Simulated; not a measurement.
A plane-wave DFT run (scalar-relativistic PAW potentials unless the input names others): input and command.

```yaml
crystal:
  lattice:
    - [2.5948427099, 1.4981331371, 4.6721811297]
    - [-2.5948427099, 1.4981331371, 4.6721811297]
    - [0.0, -2.9962662741, 4.6721811297]
  atoms:
    - { symbol: Li, position: [0.2990681624, 0.40362273, 0.1869050648] }
    - { symbol: Li, position: [0.7816289705, 0.7816289705, 0.7816289705] }
    - { symbol: Nb, position: [0.0004207091, 0.0004207091, 0.0004207091] }
    - { symbol: Nb, position: [0.5004207091, 0.5004207091, 0.5004207091] }
    - { symbol: O, position: [0.1105883052, 0.357966267, 0.7210657481] }
    - { symbol: O, position: [0.7210657481, 0.1105883052, 0.357966267] }
    - { symbol: O, position: [0.357966267, 0.7210657481, 0.1105883052] }
    - { symbol: O, position: [0.2210657481, 0.857966267, 0.6105883052] }
    - { symbol: O, position: [0.857966267, 0.6105883052, 0.2210657481] }
    - { symbol: O, position: [0.6105883052, 0.2210657481, 0.857966267] }
basis:
  ecutwfc: "80 eV"
kpoints:
  mp_grid: { grid: [6, 6, 6] }
hamiltonian:
  xc: pbe
scf:
  occupations: { method: gaussian, width: 0.05 }
  max_iter: 75
output:
  forces: true
  eigenvalues: true
  stress: true
```

```bash
dft run input.yaml --threads 2 --pin off --max-ram 5120MiB --backend cpu --events-out ev --progress --plain --runs-dir out
```

Abridged log:
```
Basis set: ecut = 80 eV, 175 PW (Γ), exchange–correlation on 36×36×36 points (8 copies of the dense FFT grid, shifted against one another)
Bands: 44, of which v1, the nominal top of the filled ones, is band 34 counted from 1 (33 counted from 0)
Symmetry: 1 space group operations
k-points: 112 of 216 (time reversal used)
SCF iter   1: F=—  HF=-12515.968960 eV  |F-HF|=—  |Δ(HF+E_count)|=         —  Δρ=6.62e-1  dr2=3.14e2  ethr=1.77e-3  ⟨swp⟩=4.7  Hψ=20289  notcnv=0  defer=22
SCF iter   2: F=—  HF=-12391.782421 eV  |F-HF|=—  |Δ(HF+E_count)|=    1.24e2  Δρ=3.83e-1  dr2=1.04e2  ethr=1.77e-3  ⟨swp⟩=3.2  Hψ=13333  notcnv=0  defer=313
SCF iter   3: F=—  HF=-12325.803697 eV  |F-HF|=—  |Δ(HF+E_count)|=    6.60e1  Δρ=3.52e-2  dr2=2.02e0  ethr=1.77e-3  ⟨swp⟩=4.1  Hψ=13889  notcnv=0  defer=220
automatic band count: iteration 3 solves 43 bands in place of 44: the levels show a gap, and the empty bands left out lie too high to hold charge; the band table lists the bands solved (type scf.n_extra_bands for more)
SCF iter   4: F=—  HF=-12324.824827 eV  |F-HF|=—  |Δ(HF+E_count)|=   9.79e-1  Δρ=7.10e-3  dr2=4.05e-2  ethr=1.77e-3  ⟨swp⟩=2.6  Hψ=10038  notcnv=0  defer=203
automatic band count: iteration 4 solves 42 bands in place of 43: the levels show a gap, and the empty bands left out lie too high to hold charge; the band table lists the bands solved (type scf.n_extra_bands for more)
SCF iter   5: F=—  HF=-12324.825129 eV  |F-HF|=—  |Δ(HF+E_count)|=   3.02e-4  Δρ=1.47e-3  dr2=3.17e-3  ethr=5.96e-5  ⟨swp⟩=2.5  Hψ=6949  notcnv=0  defer=228
SCF iter   6: F=—  HF=-12324.825432 eV  |F-HF|=—  |Δ(HF+E_count)|=   3.03e-4  Δρ=3.77e-4  dr2=2.71e-4  ethr=4.66e-6  ⟨swp⟩=2.0  Hψ=6358  notcnv=0  defer=119
automatic band count: iteration 6 solves 41 bands in place of 42: the levels show a gap, and the empty bands left out lie too high to hold charge; the band table lists the bands solved (type scf.n_extra_bands for more)
SCF iter   7: F=—  HF=-12324.825451 eV  |F-HF|=—  |Δ(HF+E_count)|=   1.97e-5  Δρ=4.90e-5  dr2=4.48e-6  ethr=3.99e-7  ⟨swp⟩=2.0  Hψ=6260  notcnv=0  defer=119
SCF iter   8: F=—  HF=-12324.827436 eV  |F-HF|=—  |Δ(HF+E_count)|=   1.98e-3  Δρ=2.69e-5  dr2=9.92e-7  ethr=6.59e-9  ⟨swp⟩=2.0  Hψ=8190  notcnv=0  defer=119
SCF iter   9: F=-12324.827436 eV  HF=-12324.827436 eV  |F-HF|=1.89e-10  |Δ(HF+E_count)|=   2.30e-8  Δρ=7.92e-6  dr2=8.69e-8  ethr=1.47e-10  ⟨swp⟩=7.1  Hψ=20233  notcnv=0
SCF 1 converged in 9 iterations: F = -12324.827436 eV  dr2 = 8.69e-8
SCF converged after 9 iterations
Free energy (F): -12324.827436 eV
Harris-Foulkes:  -12324.827436 eV  (|F-HF|=1.89e-10)
Internal energy: -12324.827436 eV  (E = F + TS)
E sigma→0 (E₀):  -12324.827436 eV
Fermi energy:    13.567371 eV
--- Forces (eV/Å), atoms counted from 1 ---
  atom   1  Li     0.66857002    -0.79723807    -1.68137706
  atom   2  Li     0.06173507     0.08960912    -0.98576645
  atom   3  Nb    -1.24004632     0.67417527     4.64566130
  atom   4  Nb    -0.25399676    -0.37472763     5.12530822
  atom   5  O      0.65807635    -4.50165909    -1.35432798
  atom   6  O      3.43770456     2.59773076    -1.39832293
  atom   7  O     -3.77218905     1.72733185    -0.91841559
  atom   8  O      4.29311976     1.77798326    -1.42307848
  atom   9  O     -0.46828185    -3.81076685    -0.84292361
  atom  10  O     -3.38409420     2.61796473    -1.16693725
--- Stress (GPa, compression-positive) ---
      -45.947952      -1.820463       0.867601
       -1.820467     -48.985778      -0.880325
        0.867606      -0.880325     -36.587422
  P = ⅓ Tr σ = -43.8404 GPa (-438.404 kbar)
```

Find the fault.

The fault is a cutoff far too low (basis.ecutwfc: 420 → "80 eV", the first being the value of the sound run). Setting it back cures it. The log, from which this was withheld above, says: «Warning: basis.ecutwfc = 80 eV is below the records' recommended 420 eV, and the density's cutoff is lower with it unless basis.ecutrho_ratio is high enough to keep the records' density cutoff: compare with a run at a higher cutoff» The run converged all the same, with an energy at zero smearing 60.4 eV/atom above the reference's, pressure -43.84 GPa, largest force 5.145 eV/Å, gap on the mesh 1.98 eV, so convergence alone doesn't show that an input is right. A reference run from the same start on usual settings converged with pressure 1.92 GPa, largest force 2.165 eV/Å, gap on the mesh 3.47 eV.

The run took 11 s on 2 threads of Intel(R) Xeon(R) Processor @ 2.50GHz (Skylake/Cascade Lake), on a shared host, peak memory 0.39 GiB.